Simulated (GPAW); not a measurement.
The system is Fe.

```xyz
1
Lattice="-1.4430 1.4430 1.4430 1.4430 -1.4430 1.4430 1.4430 1.4430 -1.4430" Properties=species:S:1:pos:R:3 pbc="T T T"
Fe    0.0000    0.0000    0.0000
```

```yaml
Program: GPAW 26.7.0
Task: relaxation of cell and atoms
Functional: PBEsol
Dispersion: D3
Potentials_or_basis: PAW data sets generated in the run's folder for this functional
Cutoff: 600 eV
Basis: pw
k_mesh: 13 × 13 × 13
Occupations: fermi-dirac, width 0.05 eV
Spin: collinear spin, ferromagnetic start
Starting_moments: "[3.0] μB"
```

At the start: pressure -20.1 GPa; volume 12.02 Å³/atom.

Question: How do energy, volume and symmetry change on relaxing?

Answer: Over 4 steps the energy falls by 94.7 meV/atom and the volume is 10.71 Å³/atom (-10.9 %); space group Im-3m (No. 229, to 0.05 Å); moment 2.04 μB per cell.

Step by step:
| step | energy change (eV) | largest force (eV/Å) | pressure (GPa) | volume (Å³) |
| --- | --- | --- | --- | --- |
| 1 | 0.0000 | 0.0000 | -20.06 | 12.02 |
| 2 | -0.0750 | 0.0000 | -10.92 | 11.27 |
| 3 | -0.0928 | 0.0000 | 3.90 | 10.54 |
| 4 | -0.0947 | 0.0000 | -0.29 | 10.71 |

Final structure:
```xyz
1
Lattice="-1.3888 1.3888 1.3888 1.3888 -1.3888 1.3888 1.3888 1.3888 -1.3888" Properties=species:S:1:pos:R:3 pbc="T T T"
Fe    0.0000    0.0000    0.0000
```

Caveat: each step starts from the last one's moments, so a moment once lost doesn't come back; the real-space grid changes only in steps as the cell moves; pairwise dispersion overbinds metals, which lowers pressure and volume.

Cost: the PBEsol+D3 cell relaxation behind this took 62 s of wall time on one thread of Arm Neoverse V2. The host was shared with other jobs.
